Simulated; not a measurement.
Crystal: TiOs.

```
CELL_PARAMETERS angstrom
3.08000 0.00000 0.00000
0.00000 3.08000 0.00000
0.00000 0.00000 3.08000
ATOMIC_POSITIONS crystal
Os 0.00000 0.00000 0.00000
Ti 0.50000 0.50000 0.50000
```

Base run:

```yaml
Program: an electronic-structure code
Functional: PBE
Potentials_or_basis: built-in PAW
Cutoff: "420 eV (not typed: the program's choice for these potentials)"
k_mesh: 9 × 9 × 9
Occupations: fermi-dirac, width 0.05 eV
Spin: no spin polarisation
Hubbard_terms: Os d U = 4 eV, Ti d U = 4 eV
```

Its results: band gap on the k mesh none (metal or under the smearing width); pressure 10.2 GPa.

After a change of settings the same cell gave: band gap on the k mesh none (metal or under the smearing width); pressure 8.3 GPa. Which change was it?
A. hubbard terms from Os d U = 4 eV, Ti d U = 4 eV to Os d U = 2 eV, Ti d U = 2 eV
B. hubbard terms from Os d U = 4 eV, Ti d U = 4 eV to none; hubbard projectors from ortho-atomic (the default) to none
C. hubbard terms from Os d U = 4 eV, Ti d U = 4 eV to Os d U = 3 eV, Ti d U = 3 eV

C.

Caveats: U without spin polarisation on a metal has little footing; the U is typed as a test and isn't derived for this compound; the density of states is complete only up to the lowest level of the last band computed.

Cost: 7 timed runs behind this (inputs of 2 atoms) took 2.7 to 5.3 s of wall time each (median 4.7 s), on 2 threads of AMD EPYC 7R43 (Zen 3). Launch command: `dft run input.yaml --threads 2 --pin off --max-ram 5632MiB --backend cpu --events-out ev --progress --plain --runs-dir out`. The hosts were shared with other jobs. The program was a development build.
